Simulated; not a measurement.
Crystal: CsGeBr3.

```xyz
5
Lattice="3.9693 2.2917 3.3350 -3.9693 2.2917 3.3350 0.0000 -4.5833 3.3350" Properties=species:S:1:pos:R:3 pbc="T T T"
Cs    0.0000    0.0000    0.0130
Br    1.8926   -1.0927    3.4671
Br    0.0000    2.1854    3.4671
Br   -1.8926   -1.0927    3.4671
Ge    0.0000    0.0000    4.7732
```

The cell comes from a database or a generator and needn't be the stable form of this composition.

* Program: an electronic-structure code
* Task: relaxation of cell and atoms
* Functional: PBEsol
* Dispersion: D3(BJ)-ATM
* Potentials or basis: built-in PAW
* Cutoff: 420 eV (not typed: the program's choice for these potentials)
* k mesh: 5 × 5 × 5
* Occupations: fermi-dirac, width 0.05 eV
* Spin: no spin polarisation

At the start: volume 36.40 Å³/atom.

Q: Where does the relaxation end?

A: It ends after 7 steps and the volume is 31.39 Å³/atom (-13.8 %); space group Pm-3m (No. 221, to 0.05 Å).

Step by step:
```
step  energy change (eV)  largest force (eV/Å)  volume (Å³)
   1              0.0000                0.1414       182.01
   2             -0.0996                0.2265       171.19
   3             -0.1143                0.3380       152.17
   4             -0.1843                0.0012       157.80
   5             -0.1850                0.0007       157.25
   6             -0.1851                0.0004       156.95
   7             -0.1830                0.0004       156.95
```

Final structure:
```
CELL_PARAMETERS angstrom
3.81419 2.20212 3.11442
-3.81419 2.20212 3.11442
0.00000 -4.40424 3.11442
ATOMIC_POSITIONS crystal
Cs 0.00359 0.00359 0.00359
Br 0.50362 0.00366 0.50362
Br 0.50362 0.50362 0.00366
Br 0.00366 0.50362 0.50362
Ge 0.50352 0.50352 0.50352
```

Caveat: the plane-wave basis is chosen anew once the cell has moved, so the energies of steps on either side of that aren't comparable; the PAW data sets come from PBE, with cores solved anew for the run's functional, which leaves a small shift of forces and pressure.

Time and hardware: a run of the calculation behind this (5 atoms in its input) needed 11 s on 2 threads of AMD EPYC 9R45 (Zen 5), with a peak memory of 0.51 GiB. The command was `dft run input.yaml --threads 2 --pin off --max-ram 5632MiB --backend cpu --events-out ev --progress --plain --runs-dir out`. The host was shared, and the program was a development build.
